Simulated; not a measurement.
**SiO2: the effect of pseudo set**

SiO2:

```
Si O
1.0
    -2.47729    2.47729    3.65567
     2.47729   -2.47729    3.65567
     2.47729    2.47729   -3.65567
Si O
2 4
Direct
  0.75000 0.25000 0.50000
  0.00000 0.00000 0.00000
  0.87500 0.02821 0.65321
  0.77821 0.12500 0.15321
  0.97179 0.62500 0.84679
  0.37500 0.22179 0.34679
```

The cell comes from a database or a generator and needn't be the stable form of this composition.

Alike in all runs:

```yaml
Program: an electronic-structure code
Task: band structure
Functional: PBE
k_mesh: 8 × 8 × 8
Occupations: fermi-dirac, width 0.05 eV
Spin: no spin polarisation
```

Q: One run gave: pressure 2.9 GPa. Which pseudo set did it use?
A. built-in PAW
B. built-in PAW earlier set
C. JTH PAW
D. PseudoDojo stringent
E. SPMS NC

A: C.

```tsv
pseudo set	cutoff	pressure (GPa)
built-in PAW	420 eV (not typed: the program's choice for these potentials)	4.4
built-in PAW accurate	900 eV	4.4
JTH PAW	1380 eV (not typed: the program's choice for these potentials)	2.9
SPMS NC	1034 eV (not typed: the program's choice for these potentials)	4.0
PseudoDojo standard	1143 eV	4.0
PseudoDojo stringent	1252 eV	4.2
built-in PAW earlier set	930 eV (not typed: the program's choice for these potentials)	4.4
NC	1240 eV (not typed: the program's choice for these potentials)	4.6
```

Time and hardware: 8 timed runs behind this (PBE band structure; inputs of 6 atoms) took 27 s to 1.9 min of wall time each (median 66 s), on 2 threads of Arm Neoverse V2. Launch command: `dft run input.yaml --threads 2 --pin off --max-ram 5632MiB --backend cpu --events-out ev --progress --plain --runs-dir out`. The hosts were shared with other jobs. The program was a development build.
